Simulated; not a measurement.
The system is TiSe2.

```
Se Ti
1.0
     3.53600    0.00000    0.00000
    -1.76800    3.06227    0.00000
     0.00000    0.00000    6.00400
Se Ti
2 1
Direct
  0.66667 0.33333 0.74480
  0.33333 0.66667 0.25520
  0.00000 0.00000 0.00000
```

Base run:

- Program: an electronic-structure code
- Functional: PBEsol
- Potentials or basis: built-in PAW
- Cutoff: 420 eV (not typed: the program's choice for these potentials)
- k mesh: 9 × 9 × 5
- Occupations: gaussian, width 0.05 eV
- Spin: no spin polarisation

Its results: band gap on the k mesh none (metal or under the smearing width); pressure -2.3 GPa; largest force 0.097 eV/Å.

Task: The run is repeated on the same cell with these changes: functional from PBEsol to LDA. What comes out?

Result: Band gap on the k mesh none (metal or under the smearing width); pressure -4.8 GPa; largest force 0.283 eV/Å.

LDA binds more tightly than PBEsol, so the same cell stands under less pressure.

Caveats: the PAW data sets come from PBE, with cores solved anew for the run's functional, which leaves a small shift of forces and pressure; this functional lacks dispersion, which binds the layers, so the pressure and a relaxed spacing across them are unreliable (some runs).

Time and hardware: of two timed runs behind this (inputs of 3 atoms), the shorter took 2.5 s of wall time and the longer 3 s, on 2 threads of Arm Neoverse V1. Among them: PBEsol single point, 2.5 s. The hosts were shared, so the times are rough. The program was a development build.
